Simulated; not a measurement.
# TiH2 (I4/mmm): reference runs

Reference runs on TiH2: the cell as given and a disturbed copy.

All numbers are computed with an electronic-structure code; they aren't measurements. Logs are shortened: lines on timing, memory, paths and dates and some standing lists are left out, and cuts for length are marked.

### Step 1. Starting point

Symmetry: I4/mmm, No. 139, tetragonal system. The conventional cell has a = 3.193 Å, b = 3.193 Å, c = 4.267 Å, α = 90.00°, β = 90.00°, γ = 90.00°. Around Ti (site symmetry 4/mmm) lie 8 H at 1.92 Å. Around H (site symmetry -4m2) lie 4 Ti at 1.92 Å and 2 H at 2.13 Å.

### Step 2. Single point, PBE

Input file input.yaml:

```yaml
crystal:
  lattice:
    - [-1.5965, 1.5965, 2.1335]
    - [1.5965, -1.5965, 2.1335]
    - [1.5965, 1.5965, -2.1335]
  atoms:
    - { symbol: Ti, position: [0.0, 0.0, 0.0] }
    - { symbol: H, position: [0.25, 0.75, 0.5] }
    - { symbol: H, position: [0.75, 0.25, 0.5] }
hamiltonian:
  xc: pbe
  pseudopotentials: { kind: paw }
kpoints:
  mp_grid: { grid: [12, 12, 12] }
scf:
  occupations: { method: fermi_dirac, width: 0.05 }
output:
  forces: true
  stress: true
  eigenvalues: true
```

Potentials or basis: built-in PAW.

Command:

```sh
$ dft run input.yaml --threads 2 --pin off --max-ram 5120MiB --backend cpu --events-out ev --progress --plain --runs-dir out
```

The program printed:

```text
Warning: RAYON_NUM_THREADS=2 ignored (pool sized by the plan → 2); use --threads N
Engine: dft, aarch64-unknown-linux-gnu
Pseudopotentials: kind: paw
Pseudopotential: Ti, paw, valence charge 12, recommended cutoff 420 eV (normal), Ti.paw
Pseudopotential: H, paw, valence charge 1, recommended cutoff 420 eV (normal), H.paw
Functional definition: PBE
  parameter kappa = 0.804
  parameter beta = 0.06672455060314922
  exchange = pbe_x(kappa = kappa, mu = beta*pi^2/3)
  correlation = pbe_c(beta = beta)
Crystal: 3 atoms, lattice volume = 21.752 Å³
Basis set: ecut = 420 eV, 427 PW (Γ), exchange–correlation on 48×48×48 points (8 copies of the dense FFT grid, shifted against one another)
Bands: 11, of which v1, the nominal top of the filled ones, is band 7 counted from 1 (6 counted from 0)
Symmetry: 16 space group operations
Space group: I4/mmm (ITA 139), of the structure as read, at distance tolerance 2.8e-5 Å
k-points: 163 of 1728
Non-local potential: Ti, projectors of the file, l = 0: 3, l = 1: 2, l = 2: 3, l = 3: 1
Non-local potential: H, projectors of the file, l = 0: 2, l = 1: 1
PAW form: soft (Blöchl's): semilocal exchange-correlation on the pseudo side does not see the compensation charge
PAW one-centre angular grid: Ti, 590 points (default); XC on 64 Gauss nodes
PAW one-centre angular grid: H, 110 points (default); XC on 64 Gauss nodes
Initial density: superposition of atomic densities (neutral atoms: chi_scale 0, normalization atom), corrected by the library's trained network
Initial wavefunctions: pseudopotential atomic-orbital guess
Functional: x = pbe(κ = 0.804, μ = 0.2195149727645171), c = pbe(β = 0.06672455060314922)
SCF iter   1: F=—  HF=-2532.898177 eV  |F-HF|=—  |Δ(HF+E_count)|=         —  Δρ=5.36e-3  dr2=2.67e-3  ethr=1.77e-3  ⟨swp⟩=4.2  Hψ=8957  notcnv=0
preconditioner: auto → none  [metal: Δε(μ)=0.035 eV  Ē_g=6.914 eV  σ=0.050 eV  W_gap=0.17  n_scr=8 (ndim 8)  ℏωp=19.5 eV  f_vac=0.000  D(μ)=1.29/eV (n_scr^D=14)  sad-step TF]
SCF iter   2: F=—  HF=-2532.898130 eV  |F-HF|=—  |Δ(HF+E_count)|=   4.65e-5  Δρ=3.14e-3  dr2=9.64e-4  ethr=1.91e-5  ⟨swp⟩=1.0  Hψ=3097  notcnv=0
SCF iter   3: F=—  HF=-2532.898297 eV  |F-HF|=—  |Δ(HF+E_count)|=   1.66e-4  Δρ=6.36e-4  dr2=8.51e-5  ethr=6.89e-6  ⟨swp⟩=2.5  Hψ=2254  notcnv=0
SCF iter   4: F=—  HF=-2532.898265 eV  |F-HF|=—  |Δ(HF+E_count)|=   3.18e-5  Δρ=2.52e-4  dr2=1.12e-5  ethr=6.08e-7  ⟨swp⟩=2.1  Hψ=2774  notcnv=0
SCF iter   5: F=—  HF=-2532.898263 eV  |F-HF|=—  |Δ(HF+E_count)|=   1.52e-6  Δρ=6.81e-5  dr2=7.00e-7  ethr=8.02e-8  ⟨swp⟩=2.3  Hψ=2231  notcnv=0
SCF iter   6: F=-2532.898263 eV  HF=-2532.898263 eV  |F-HF|=4.85e-9  |Δ(HF+E_count)|=   4.65e-8  Δρ=9.58e-6  dr2=1.18e-8  ethr=7.14e-10  ⟨swp⟩=5.7  Hψ=7956  notcnv=0
SCF 1 converged in 6 iterations: F = -2532.898263 eV  dr2 = 1.18e-8
SCF converged after 6 iterations
Free energy (F): -2532.898263 eV
Harris-Foulkes:  -2532.898263 eV  (|F-HF|=4.85e-9)
Internal energy: -2532.887101 eV  (E = F + TS)
E sigma→0 (E₀):  -2532.892682 eV
Entropy (-TS):   -0.011162 eV (-3.721 meV/atom)
Fermi energy:    11.932170 eV
--- Per-component energies (eV) ---
  E_band       = -174.802255
  E_kinetic    = 302.262626
  E_local      = -884.000994  (includes V_loc(G=0)·N_el)
  E_nonlocal   = 10.428040
  E_hartree    = 358.035135
  E_xc         = -117.154778
  E_vxc        = -147.570299  (∫ρ·V_xc dr)
  E_paw        = -1048.570732  (= ΣΔE_a)
  E_vpaw       = -171.992746  (= ΣTr[D̂ρ^β])
  E_aug_tail   = -0.002299  (compensation charges beyond the density's cutoff)
  E_ewald      = -1153.884098
  E_smearing   = -0.011162  (= −TS)
  E_closure    = -0.000000  (closes the sum)
  Σ components = -2532.898263   (vs F -2532.898263, Δ=0.00e0)
--- Forces (eV/Å), atoms counted from 1 ---
  atom   1  Ti    -0.00000000     0.00000000    -0.00000000
  atom   2  H      0.00000000     0.00000000     0.00000000
  atom   3  H      0.00000000     0.00000000     0.00000000
  max |Σ_I F_I| component: 7.59e-19 eV/Å
--- Stress (GPa, compression-positive) ---
       -0.936947       0.000000       0.000000
        0.000000      -0.936947       0.000000
        0.000000       0.000000      -1.168845
  P = ⅓ Tr σ = -1.0142 GPa (-10.142 kbar)
--- Band table (eV; the first three rows and the last of 163) ---
  k-point 0: bands = ["-45.3095", "-21.3983", "-21.3983", "-21.3783", "1.4040", "11.5844", "11.5844", "11.8687", "12.4384", "13.1924", "13.6007"]
  k-point 1: bands = ["-45.3048", "-21.4254", "-21.4050", "-21.3876", "1.6242", "10.2863", "11.7080", "11.9622", "13.0543", "13.5910", "13.8789"]
  k-point 2: bands = ["-45.2918", "-21.4983", "-21.4232", "-21.4131", "2.2626", "8.8654", "12.0727", "12.2424", "12.5161", "13.6869", "15.6797"]
  k-point 162: bands = ["-45.2274", "-21.7569", "-21.5502", "-21.5502", "5.6731", "7.2087", "9.0006", "14.2768", "14.3371", "14.3371", "19.0272"]
```

It took 1.6 s on 2 threads of Arm Neoverse V2, shared host; peak memory 0.32 GiB.

What came out:

```yaml
Free_energy: -2532.8983 eV
Pressure: -1.0 GPa
Band_gap_on_the_k_mesh: none (metal or under the smearing width)
```

Stress tensor (GPa, compression positive):
```
-0.94  0.00  0.00
 0.00 -0.94  0.00
 0.00  0.00 -1.17
```

### Step 3. Single point, PBE (atoms moved at random, drawn with an rms of 0.05 Å)

Input file input.yaml:

```yaml
crystal:
  lattice:
    - [-1.5965, 1.5965, 2.1335]
    - [1.5965, -1.5965, 2.1335]
    - [1.5965, 1.5965, -2.1335]
  atoms:
    - { symbol: Ti, position: [0.003937, 0.000304, -0.013044] }
    - { symbol: H, position: [0.265315, 0.757879, 0.505131] }
    - { symbol: H, position: [0.75114, 0.256316, 0.507805] }
hamiltonian:
  xc: pbe
  pseudopotentials: { kind: paw }
kpoints:
  mp_grid: { grid: [12, 12, 12] }
scf:
  occupations: { method: fermi_dirac, width: 0.05 }
output:
  forces: true
  stress: true
  eigenvalues: true
  write_density: true
  write_potential: true
  elf: true
  volumetric_format: npy
```

Potentials or basis: built-in PAW.

Command:

```sh
$ dft run input.yaml --threads 2 --pin off --max-ram 5120MiB --backend cpu --events-out ev --progress --plain --runs-dir out
```

The program printed:

```text
Warning: RAYON_NUM_THREADS=2 ignored (pool sized by the plan → 2); use --threads N
[... 9 set-up lines as earlier in the session ...]
Crystal: 3 atoms, lattice volume = 21.752 Å³
Basis set: ecut = 420 eV, 427 PW (Γ), exchange–correlation on 48×48×48 points (8 copies of the dense FFT grid, shifted against one another)
Bands: 11, of which v1, the nominal top of the filled ones, is band 7 counted from 1 (6 counted from 0)
Symmetry: 1 space group operations
Space group: P1 (ITA 1), of the structure as read, at distance tolerance 2.8e-5 Å
k-points: 868 of 1728 (time reversal used)
[... 8 set-up lines as earlier in the session ...]
SCF iter   1: F=—  HF=-2532.885364 eV  |F-HF|=—  |Δ(HF+E_count)|=         —  Δρ=5.36e-3  dr2=2.63e-3  ethr=1.77e-3  ⟨swp⟩=4.2  Hψ=48041  notcnv=0
preconditioner: auto → none  [metal: Δε(μ)=0.005 eV  Ē_g=6.911 eV  σ=0.050 eV  W_gap=0.02  n_scr=8 (ndim 8)  ℏωp=19.5 eV  f_vac=0.000  D(μ)=1.29/eV (n_scr^D=14)  sad-step TF]
SCF iter   2: F=—  HF=-2532.885332 eV  |F-HF|=—  |Δ(HF+E_count)|=   3.20e-5  Δρ=3.15e-3  dr2=9.57e-4  ethr=1.88e-5  ⟨swp⟩=1.0  Hψ=16492  notcnv=0
SCF iter   3: F=—  HF=-2532.885502 eV  |F-HF|=—  |Δ(HF+E_count)|=   1.69e-4  Δρ=6.03e-4  dr2=7.62e-5  ethr=6.83e-6  ⟨swp⟩=2.6  Hψ=12002  notcnv=0
SCF iter   4: F=—  HF=-2532.885479 eV  |F-HF|=—  |Δ(HF+E_count)|=   2.31e-5  Δρ=2.58e-4  dr2=1.21e-5  ethr=5.44e-7  ⟨swp⟩=2.1  Hψ=14669  notcnv=0
SCF iter   5: F=—  HF=-2532.885477 eV  |F-HF|=—  |Δ(HF+E_count)|=   1.95e-6  Δρ=7.52e-5  dr2=8.98e-7  ethr=8.65e-8  ⟨swp⟩=2.2  Hψ=11346  notcnv=0
SCF iter   6: F=-2532.885477 eV  HF=-2532.885477 eV  |F-HF|=9.27e-9  |Δ(HF+E_count)|=   1.01e-7  Δρ=1.15e-5  dr2=1.83e-8  ethr=7.14e-10  ⟨swp⟩=5.8  Hψ=52827  notcnv=0
SCF 1 converged in 6 iterations: F = -2532.885477 eV  dr2 = 1.83e-8
SCF converged after 6 iterations
Free energy (F): -2532.885477 eV
Harris-Foulkes:  -2532.885477 eV  (|F-HF|=9.27e-9)
Internal energy: -2532.874323 eV  (E = F + TS)
E sigma→0 (E₀):  -2532.879900 eV
Entropy (-TS):   -0.011154 eV (-3.718 meV/atom)
Fermi energy:    11.929437 eV
--- Per-component energies (eV) ---
  E_band       = -174.804558
  E_kinetic    = 302.304092
  E_local      = -884.206775  (includes V_loc(G=0)·N_el)
  E_nonlocal   = 10.434609
  E_hartree    = 358.122744
  E_xc         = -117.162455
  E_vxc        = -147.580334  (∫ρ·V_xc dr)
  E_paw        = -1048.577511  (= ΣΔE_a)
  E_vpaw       = -172.003409  (= ΣTr[D̂ρ^β])
  E_aug_tail   = -0.002315  (compensation charges beyond the density's cutoff)
  E_ewald      = -1153.786712
  E_smearing   = -0.011154  (= −TS)
  E_closure    = 0.000000  (closes the sum)
  Σ components = -2532.885477   (vs F -2532.885477, Δ=0.00e0)
--- Forces (eV/Å), atoms counted from 1 ---
  atom   1  Ti     0.26265008     0.23611499    -0.14366842
  atom   2  H     -0.07401839    -0.15979483    -0.05135834
  atom   3  H     -0.18863087    -0.07632021     0.19502676
  max |Σ_I F_I| component: 8.21e-7 eV/Å
--- Stress (GPa, compression-positive) ---
       -1.752034      -0.020846       0.472020
       -0.020846       0.251558       0.345656
        0.472021       0.345657      -0.986859
  P = ⅓ Tr σ = -0.8291 GPa (-8.291 kbar)
--- Band table (eV; the first three rows and the last of 868) ---
  k-point 0: bands = ["-45.3094", "-21.3986", "-21.3984", "-21.3784", "1.4048", "11.4511", "11.5836", "11.8465", "12.6103", "13.1908", "13.5999"]
  k-point 1: bands = ["-45.3046", "-21.4257", "-21.4051", "-21.3877", "1.6249", "10.2531", "11.7085", "11.9577", "13.0527", "13.5904", "13.9313"]
  k-point 2: bands = ["-45.2916", "-21.4985", "-21.4233", "-21.4131", "2.2629", "8.8520", "12.0726", "12.2378", "12.5171", "13.6863", "15.7100"]
  k-point 867: bands = ["-45.2272", "-21.7572", "-21.5507", "-21.5503", "5.6737", "7.2083", "9.0062", "14.2759", "14.3280", "14.3449", "18.8843"]
```

v_z.tsv:

```text
# z_ang	v_es[eV]	v_tot[eV]
# format = dft-planar-average/11
# xc	pbe
# density_cutoff_ev	1680
# datasets	Ti=:simpson_from_first_knot:soft	H=:simpson_from_first_knot:soft
# lattice	-1.596500000	1.596500000	2.133500000
# lattice	1.596500000	-1.596500000	2.133500000
# lattice	1.596500000	1.596500000	-2.133500000
# sites	3
# site	22	-0.026624831	-0.015024662	0.036877548
# site	1	1.592820067	0.020063216	1.105287410
# site	1	0.020724166	1.600697199	1.066005409
0.000000	2.347010e0	-9.398295e0
0.129431	2.522100e0	-9.162919e0
0.258863	2.901407e0	-8.673748e0
0.388294	3.484078e0	-7.941087e0
0.517726	4.247096e0	-6.999989e0
0.647157	5.154539e0	-5.904389e0
[... 16 lines left out ...]
2.847493	2.617077e0	-9.097343e0
2.976924	2.381072e0	-9.372253e0
```

It took 13 s on 2 threads of Arm Neoverse V2, shared host; peak memory 0.56 GiB.

Results:

```
Free energy            : -2532.8855 eV
Pressure               : -0.8 GPa
Largest force          : 0.381 eV/Å
Band gap on the k mesh : none (metal or under the smearing width)
```

Forces on the atoms (eV/Å):
```
Ti   0.263  0.236 -0.144
H   -0.074 -0.160 -0.051
H   -0.189 -0.076  0.195
```

Stress tensor (GPa, compression positive):
```
-1.75 -0.02  0.47
-0.02  0.25  0.35
 0.47  0.35 -0.99
```

Levels at points of the mesh, in eV from the Fermi level:
```
              k point  band 4  band 5  band 6  band 7  band 8  band 9  band 10  band 11
   (0.00, 0.00, 0.00)  -33.31  -10.52   -0.48   -0.35   -0.08    0.68     1.26     1.67
  (0.00, 0.00, -0.50)  -33.43   -5.75   -5.50   -3.00    2.23    2.35     2.53     6.79
  (0.00, -0.50, 0.00)  -33.35   -7.30   -5.16   -0.36    0.06    2.18     2.35     4.75
 (0.00, -0.50, -0.50)  -33.35   -7.25   -5.21   -0.37    0.08    2.17     2.36     4.75
  (-0.50, 0.00, 0.00)  -33.35   -7.20   -5.28   -0.36    0.09    2.17     2.36     4.77
 (-0.50, 0.00, -0.50)  -33.35   -7.38   -5.06   -0.38    0.05    2.18     2.36     4.72
 (-0.50, -0.50, 0.00)  -33.43   -5.75   -5.49   -3.01    2.23    2.35     2.53     6.79
(-0.50, -0.50, -0.50)  -33.48   -6.26   -4.72   -2.92    2.35    2.40     2.42     6.95
```
